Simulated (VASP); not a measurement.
BPO4, 6 atoms in the cell. It takes space group I-4 (No. 82, tetragonal). The conventional cell has a = 4.332 Å, b = 4.332 Å, c = 6.640 Å, α = 90.00°, β = 90.00°, γ = 90.00°. Around P (site symmetry -4) lie 4 O at 1.54 Å. Around O (site symmetry 1) lie 1 B at 1.44 Å and 1 P at 1.54 Å. Around B (site symmetry -4) lie 4 O at 1.44 Å. 

```yaml
Program: VASP 6.6.1
Task: single point
Functional: PBE
Potentials_or_basis: VASP PAW PBE potentials, release 64 (P, O, B)
Cutoff: 520 eV
k_mesh: 9 × 9 × 9
Occupations: gaussian, width 0.013 eV
Spin: no spin polarisation
Further_INCAR_settings: ALGO = Fast; EDIFF = 1e-06
```

Potentials or basis: VASP PAW PBE potentials, release 64 (P, O, B).

Run with:

```console
$ cat potpaw_PBE.64/P/POTCAR potpaw_PBE.64/O/POTCAR potpaw_PBE.64/B/POTCAR > POTCAR
$ mpirun -np 1 vasp_std > vasp.out
```

Hardware: 1 thread of AMD EPYC 7R13 Processor (Zen 3), on a shared host.

**Question.** How long does it take, and how much memory?

**Answer.** Run time: 4.9 min on 1 thread of AMD EPYC 7R13 Processor (Zen 3) (shared host), peak memory 0.24 GiB. Counts: scf iterations 15, k points 105.
